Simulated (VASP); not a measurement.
## VClO under changes of volume

One of the cells (16.774 Å³/atom); the others are scaled copies at fixed shape and fractional positions:

```
V Cl O
1.0
     3.32185    0.00000    0.00000
     0.00000    3.80503    0.00000
     0.00000    0.00000    7.96239
V Cl O
2 2 2
Direct
  0.50000 0.00000 0.88520
  0.00000 0.50000 0.11480
  0.00000 0.00000 0.67210
  0.50000 0.50000 0.32790
  0.00000 0.00000 0.04580
  0.50000 0.50000 0.95420
```

| Item | Value |
| --- | --- |
| Program | VASP 6.6.1 |
| Functional | PBEsol |
| Potentials or basis | VASP PAW PBE potentials, release 64 (V_sv, Cl, O) |
| Cutoff | 520 eV |
| k mesh | 8 × 7 × 4 |
| Occupations | fermi-dirac, width 0.05 eV |
| Spin | collinear spin, ferromagnetic start |
| Starting moments | [2.0, 2.0, 0.0, 0.0, 0.0, 0.0] μB |

```tsv
volume (Å³/atom)	energy over the lowest point (meV/atom)	pressure (GPa)	largest force (eV/Å)
15.458	9.88	5.1	0.352
15.787	?	?	?
16.116	0.00	-0.3	0.176
16.774	9.93	-4.6	0.435
17.103	21.08	-6.4	0.596
17.432	35.79	-8.0	0.744
```

**Question.** What does the run at 15.787 Å³/atom give?

**Answer.** Energy over the lowest point 2.18 meV/atom; pressure 2.3 GPa; largest force 0.251 eV/Å.

Worked out: A Birch-Murnaghan fit of order 3 (a polynomial in V^(-2/3)) to the other rows has its minimum at 16.09 Å³/atom with B0 = V·E''(V) = 118 GPa and B' = 4.3 at fixed shape and positions, which overstates the stiffness. It gives 2.19 meV/atom at 15.787 Å³/atom, against the run's 2.18, and -dE/dV = 2.4 GPa, against 2.3.

Energies are extrapolated to zero smearing.

Caveats: the PAW data sets were made with another functional, which shifts forces and pressure a little.

Cost: 6 timed runs behind this (PBEsol equation of state; inputs of 6 atoms) took 3.1 to 4.1 min of wall time each (median 3.6 min), on 2 MPI ranks of Intel Xeon Platinum 8375C (Ice Lake). Launch command: `mpirun -np 2 vasp_std > vasp.out`. The hosts were shared with other jobs, which can slow a run.
